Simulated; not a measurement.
# SbAs (R3m): band structure with PBEsol

Aim: the band structure of SbAs with PBEsol.

Everything below comes from runs of the program. Logs are shortened: lines on timing, memory, paths and dates and some standing lists are left out, and cuts for length are marked.

### 1 The crystal as given

Symmetry: R3m, No. 160, trigonal system. Conventional cell: a = 4.065 Å, b = 4.065 Å, c = 11.150 Å, α = 90.00°, β = 90.00°, γ = 120.00°. Around Sb (site symmetry 3m) lie 3 As at 2.73 Å. As (site symmetry 3m) has 3 Sb at 2.73 Å as nearest neighbours.

The cell is a database's computed one.

### 2 Band structure, PBEsol

Input file input.yaml:

```yaml
crystal:
  lattice:
    - [2.0327141219, 1.1735880455, 3.7165943]
    - [-2.0327141219, 1.1735880455, 3.7165943]
    - [0.0, -2.3471760909, 3.7165943]
  atoms:
    - { symbol: Sb, position: [0.77090159, 0.77090159, 0.77090159] }
    - { symbol: As, position: [0.22910041, 0.22910041, 0.22910041] }
hamiltonian:
  xc: pbesol
  pseudopotentials: { kind: paw }
kpoints:
  mp_grid: { grid: [8, 8, 8] }
  band_path:
    path:
      - [[0.0, 0.0, 0.0], [0.5, 0.0, 0.0], [0.5, 0.2331403558, -0.2331403558]]
      - [[0.7668596442, 0.5, 0.2331403558], [0.5, 0.5, 0.5], [0.0, 0.0, 0.0], [0.3665701779, 0.0, -0.3665701779]]
      - [[0.6334298221, 0.3665701779, 0.0], [0.5, 0.5, 0.0], [0.6334298221, 0.6334298221, 0.2331403558], [0.5, 0.5, 0.5]]
      - [[0.5, 0.0, 0.0], [0.7668596442, 0.3665701779, 0.3665701779]]
    npoints: 14
scf:
  occupations: { method: fermi_dirac, width: 0.05 }
  n_extra_bands: 6
output:
  forces: true
  stress: true
  eigenvalues: true
  fatbands: true
  write_density: true
  write_potential: true
  elf: true
  volumetric_format: npy
```

Potentials or basis: built-in PAW.

The run is started by

```
$ dft run input.yaml --threads 2 --pin off --max-ram 5632MiB --backend cpu --events-out ev --progress --plain --runs-dir out
```

Log:

```text
Warning: RAYON_NUM_THREADS=2 ignored (pool sized by the plan → 2); use --threads N
scf.n_extra_bands = 6 over 15 filled bands (N_el = 30.0): the run solves 21 bands
Engine: dft, aarch64-unknown-linux-gnu
Pseudopotentials: kind: paw
Pseudopotential: Sb, paw, valence charge 15, recommended cutoff 420 eV (normal), Sb.paw
Pseudopotential: As, paw, valence charge 15, recommended cutoff 420 eV (normal), As.paw
Functional definition: PBEsol
  exchange = pbesol_x
  correlation = pbesol_c
Crystal: 2 atoms, lattice volume = 53.197 Å³
Basis set: ecut = 420 eV, 1027 PW (Γ), exchange–correlation on 60×60×60 points (8 copies of the dense FFT grid, shifted against one another)
Bands: 21, of which v1, the nominal top of the filled ones, is band 15 counted from 1 (14 counted from 0)
Symmetry: 6 space group operations
Space group: R3m (ITA 160), of the structure as read, at distance tolerance 3.8e-5 Å
k-points: 65 of 512 (time reversal used)
Non-local potential: Sb, projectors of the file, l = 0: 2, l = 1: 2, l = 2: 2, l = 3: 2
Non-local potential: As, projectors of the file, l = 0: 2, l = 1: 2, l = 2: 3, l = 3: 1
PAW form: soft (Blöchl's): semilocal exchange-correlation on the pseudo side does not see the compensation charge
PAW frozen core: Sb, regenerated for the run's functional, and the local potential with it (the file was generated under x = pbe(κ = 0.804, μ = 0.2195149727645171), c = pbe(β = 0.06672455060314922))
PAW frozen core: As, regenerated for the run's functional, and the local potential with it (the file was generated under x = pbe(κ = 0.804, μ = 0.2195149727645171), c = pbe(β = 0.06672455060314922))
PAW one-centre angular grid: Sb, 590 points (default); XC on 64 Gauss nodes
PAW one-centre angular grid: As, 590 points (default); XC on 64 Gauss nodes
Initial density: superposition of atomic densities (neutral atoms: chi_scale 0, normalization atom), corrected by the library's trained network
Initial wavefunctions: pseudopotential atomic-orbital guess
Functional: x = pbesol(κ = 0.804, μ = 0.12345679012345678), c = pbesol(β = 0.046)
SCF iter   1: F=—  HF=-11221.115060 eV  |F-HF|=—  |Δ(HF+E_count)|=         —  Δρ=3.10e-3  dr2=7.87e-3  ethr=1.77e-3  ⟨swp⟩=6.4  Hψ=7018  notcnv=0
preconditioner: auto → Kerker (q_TF=auto, 2.480 Å⁻¹)  [metal: Δε(μ)=0.109 eV  Ē_g=10.944 eV  σ=0.050 eV  W_gap=0.40  n_scr=14 (ndim 8)  ℏωp=16.1 eV  f_vac=0.006  D(μ)=0.21/eV (n_scr^D=0)]
SCF iter   2: F=—  HF=-11221.112159 eV  |F-HF|=—  |Δ(HF+E_count)|=   2.90e-3  Δρ=1.67e-3  dr2=1.89e-3  ethr=2.62e-5  ⟨swp⟩=1.8  Hψ=2034  notcnv=0  defer=19
SCF iter   3: F=—  HF=-11221.111761 eV  |F-HF|=—  |Δ(HF+E_count)|=   3.98e-4  Δρ=4.25e-4  dr2=1.46e-4  ethr=6.30e-6  ⟨swp⟩=2.6  Hψ=1948  notcnv=0  defer=19
SCF iter   4: F=—  HF=-11221.111748 eV  |F-HF|=—  |Δ(HF+E_count)|=   1.29e-5  Δρ=1.91e-4  dr2=2.66e-5  ethr=4.85e-7  ⟨swp⟩=2.6  Hψ=2004  notcnv=0  defer=19
SCF iter   5: F=—  HF=-11221.111752 eV  |F-HF|=—  |Δ(HF+E_count)|=   4.18e-6  Δρ=5.39e-5  dr2=2.78e-6  ethr=8.87e-8  ⟨swp⟩=2.2  Hψ=2207  notcnv=0  defer=19
SCF iter   6: F=—  HF=-11221.111752 eV  |F-HF|=—  |Δ(HF+E_count)|=   2.49e-7  Δρ=2.61e-5  dr2=3.48e-7  ethr=9.28e-9  ⟨swp⟩=2.0  Hψ=2267  notcnv=0  defer=19
SCF iter   7: F=-11221.111752 eV  HF=-11221.111752 eV  |F-HF|=2.80e-9  |Δ(HF+E_count)|=   4.50e-7  Δρ=1.02e-5  dr2=6.00e-8  ethr=3.33e-10  ⟨swp⟩=12.3  Hψ=11052  notcnv=0
SCF 1 converged in 7 iterations: F = -11221.111752 eV  dr2 = 6.00e-8
  Residual-converged pass: ⟨swp⟩=1.0  Hψ=1631  notcnv=0  max |occ|·‖R‖ = 7.1e-9 eV (tolerance 1.0e-8 eV)  dr2=6.00e-8  dr2_onsite=5.81e-9  max |Δocc| = 4.7e-12
NSCF: frozen V_eff on 130 k-points
SCF converged after 7 iterations
Free energy (F): -11221.111752 eV
Harris-Foulkes:  -11221.111752 eV  (|F-HF|=2.80e-9)
Internal energy: -11221.110018 eV  (E = F + TS)
E sigma→0 (E₀):  -11221.110885 eV
Entropy (-TS):   -0.001733 eV (-0.867 meV/atom)
Fermi energy:    9.844380 eV
--- Per-component energies (eV) ---
  E_band       = -418.280870
  E_kinetic    = 309.203902
  E_local      = -3357.364717  (includes V_loc(G=0)·N_el)
  E_nonlocal   = -304.656982
  E_hartree    = 1685.637320
  E_xc         = -215.853776
  E_vxc        = -175.366419  (∫ρ·V_xc dr)
  E_paw        = -6291.679347  (= ΣΔE_a)
  E_vpaw       = -261.375710  (= ΣTr[D̂ρ^β])
  E_aug_tail   = 0.000006  (compensation charges beyond the density's cutoff)
  E_ewald      = -3047.694711
  E_core_change = 1.298286  (= ΣΔE_core)
  E_smearing   = -0.001733  (= −TS)
  E_closure    = 0.000000  (closes the sum)
  Σ components = -11221.111752   (vs F -11221.111752, Δ=0.00e0)
--- Forces (eV/Å), atoms counted from 1 ---
  atom   1  Sb    -0.00000000    -0.00000000    -0.10029364
  atom   2  As     0.00000000     0.00000000     0.10026792
  max |Σ_I F_I| component: 2.57e-5 eV/Å
--- Stress (GPa, compression-positive) ---
       -1.477898       0.000000       0.000000
       -0.000000      -1.477898      -0.000000
        0.000000      -0.000000      -2.210000
  P = ⅓ Tr σ = -1.7219 GPa (-17.219 kbar)
--- Band table (eV; the first three rows and the last of 65) ---
  k-point 0: bands = ["-26.1990", "-26.1990", "-26.1864", "-26.1864", "-26.1801", "-19.5699", "-19.5699", "-19.5389", "-19.5389", "-19.5313", "-3.8352", "4.2133", "7.5096", "7.9650", "7.9650", "11.6242", "12.6009", "12.6009", "15.8166", "15.8166", "15.9919"]
  k-point 1: bands = ["-26.1990", "-26.1989", "-26.1864", "-26.1864", "-26.1800", "-19.5702", "-19.5686", "-19.5395", "-19.5393", "-19.5305", "-3.6557", "3.6193", "7.5488", "7.8707", "8.0134", "11.6998", "12.1653", "12.3299", "14.9784", "15.5225", "15.8349"]
  k-point 2: bands = ["-26.1989", "-26.1985", "-26.1863", "-26.1863", "-26.1798", "-19.5712", "-19.5656", "-19.5406", "-19.5402", "-19.5283", "-3.1286", "2.2805", "7.4208", "7.6749", "8.4102", "10.9647", "11.4557", "11.6610", "15.1636", "15.8253", "16.7186"]
  k-point 64: bands = ["-26.1989", "-26.1989", "-26.1860", "-26.1860", "-26.1799", "-19.5712", "-19.5712", "-19.5372", "-19.5372", "-19.5297", "-2.6176", "0.5610", "8.2879", "8.2879", "9.1070", "10.4453", "10.4453", "11.2537", "16.8731", "19.3150", "19.3150"]
```

bands.tsv:

```text
# k_distance	band_0	band_1	band_2	band_3	band_4	band_5	band_6	band_7	band_8	band_9	band_10	band_11	band_12	band_13	band_14	band_15	band_16	band_17	band_18	band_19	band_20
# fermi_ev = 9.844380
[... 149 lines left out ...]
6.426193	-36.043185	-36.042379	-36.030722	-36.030409	-36.023787	-29.417731	-29.406291	-29.387104	-29.382994	-29.369408	-11.344769	-9.317566	-5.318004	-3.237485	-2.599906	2.060482	2.961664	4.800204	5.276719	8.454368	9.606134
6.468404	-36.043197	-36.042400	-36.030735	-36.030391	-36.023785	-29.417794	-29.406366	-29.387217	-29.382701	-29.369393	-11.351699	-9.223289	-5.459106	-3.304643	-2.724774	2.111523	3.184501	4.949300	5.492697	8.538753	9.646051
6.510615	-36.043208	-36.042424	-36.030748	-36.030378	-36.023785	-29.417848	-29.406455	-29.387333	-29.382436	-29.369389	-11.369757	-9.125492	-5.563783	-3.363494	-2.837846	2.123134	3.398495	5.052892	5.720273	8.685296	9.714087
```

fatbands.tsv:

```text
# ik	k_distance	band	e_minus_ef	sb0_l0_5S	sb0_l1_5P	sb0_l2_4D	as1_l0_4S	as1_l1_4P	as1_l2_3D
# fermi_ev = 9.844380
# lock_threshold_ev = 1e-12
# [0, 0, 0] at k_distance = 0.000000
# [0.5, 0, 0] at k_distance = 0.935733
# [0.5, 0.2331403558, -0.2331403558] at k_distance = 1.656378
# [0.7668596442, 0.5, 0.2331403558] at k_distance = 1.656378
# [0.5, 0.5, 0.5] at k_distance = 2.481250
# [0, 0, 0] at k_distance = 3.326538
# [0.3665701779, 0, -0.3665701779] at k_distance = 4.459618
# [0.6334298221, 0.3665701779, 0] at k_distance = 4.459618
# [0.5, 0.5, 0] at k_distance = 4.872054
# [0.6334298221, 0.6334298221, 0.2331403558] at k_distance = 5.205302
# [0.5, 0.5, 0.5] at k_distance = 5.919662
# [0.5, 0, 0] at k_distance = 5.919662
# [0.7668596442, 0.3665701779, 0.3665701779] at k_distance = 6.510615
# jumps = 29 72 115
# n_points = 130
0	0.000000	0	-36.043429	0.000000	0.000218	0.000107	0.000000	0.000000	0.999661
0	0.000000	1	-36.043429	0.000000	0.000218	0.000107	0.000000	0.000000	0.999661
0	0.000000	2	-36.030780	0.000000	0.000009	0.000078	0.000000	0.000004	0.999896
0	0.000000	3	-36.030780	0.000000	0.000009	0.000078	0.000000	0.000004	0.999896
0	0.000000	4	-36.024494	0.000001	0.000128	0.000016	0.000000	0.000005	0.999842
0	0.000000	5	-29.414276	0.000000	0.000000	0.999102	0.000000	0.000771	0.000094
[... 2520 lines left out ...]
120	6.130717	3	-36.030554	0.000000	0.000304	0.000026	0.000000	0.000001	0.999660
120	6.130717	4	-36.023824	0.000001	0.000040	0.000013	0.000001	0.000002	0.999935
120	6.130717	5	-29.
```

It took 11 s on 2 threads of Arm Neoverse V1, shared host; peak memory 0.37 GiB.

Results:

- Free energy: -11221.1118 eV
- Pressure: -1.7 GPa
- Largest force: 0.100 eV/Å
- Band gap on the k mesh: none (metal or under the smearing width)

Forces in eV/Å, atoms in the order of the input:
```
Sb   0.000  0.000 -0.100
As   0.000  0.000  0.100
```

Stress tensor (GPa, compression positive):
```
-1.48  0.00  0.00
 0.00 -1.48  0.00
 0.00  0.00 -2.21
```

Levels at the corners of the path, in eV from the Fermi level:
| point | band 11 | band 12 | band 13 | band 14 | band 15 | band 16 | band 17 | band 18 | band 19 | band 20 |
| --- | --- | --- | --- | --- | --- | --- | --- | --- | --- | --- |
| Γ | -13.68 | -5.63 | -2.33 | -1.88 | -1.88 | 1.78 | 2.76 | 2.76 | 5.97 | 5.97 |
| L | -11.50 | -9.94 | -2.42 | -2.39 | -0.58 | -0.28 | 0.35 | 1.00 | 7.67 | 8.43 |
| B1 | -11.07 | -9.37 | -5.26 | -4.95 | -1.15 | 0.91 | 4.61 | 4.68 | 6.32 | 6.56 |
| B | -11.07 | -9.37 | -5.26 | -4.95 | -1.15 | 0.91 | 4.61 | 4.68 | 6.32 | 6.56 |
| Z | -12.46 | -9.28 | -1.56 | -1.56 | -0.74 | 0.60 | 0.60 | 1.41 | 7.03 | 9.47 |
| Γ | -13.68 | -5.63 | -2.33 | -1.88 | -1.88 | 1.78 | 2.76 | 2.76 | 5.97 | 5.97 |
| X | -11.03 | -9.48 | -5.52 | -3.35 | -3.13 | 2.82 | 2.91 | 4.76 | 5.59 | 7.95 |
| Q | -11.03 | -9.48 | -5.52 | -3.35 | -3.13 | 2.82 | 2.91 | 4.76 | 5.59 | 7.95 |
| F | -11.39 | -8.66 | -5.54 | -3.89 | -3.74 | 1.48 | 4.91 | 5.81 | 6.54 | 9.68 |
| P1 | -11.37 | -9.13 | -5.56 | -3.36 | -2.84 | 2.12 | 3.40 | 5.05 | 5.72 | 8.69 |
| Z | -12.46 | -9.28 | -1.56 | -1.56 | -0.74 | 0.60 | 0.60 | 1.41 | 7.03 | 9.47 |
| L | -11.50 | -9.94 | -2.42 | -2.39 | -0.58 | -0.28 | 0.35 | 1.00 | 7.67 | 8.43 |
| P | -11.37 | -9.13 | -5.56 | -3.36 | -2.84 | 2.12 | 3.40 | 5.05 | 5.72 | 8.69 |

Caveat: spin-orbit coupling is left out, which moves the levels of the heavy elements; the PAW data sets come from PBE, with cores solved anew for the run's functional, which leaves a small shift of forces and pressure.

### 3 The reference run

An earlier run on the cell as given: functional PBEsol; potentials or basis built-in PAW; cutoff 420 eV (not typed: the program's choice for these potentials); k mesh 8 × 8 × 8; occupations fermi-dirac, width 0.05 eV; no spin polarisation.

- Pressure: -1.7 GPa
- Largest force: 0.100 eV/Å
- Band gap on the k mesh: none (metal or under the smearing width)
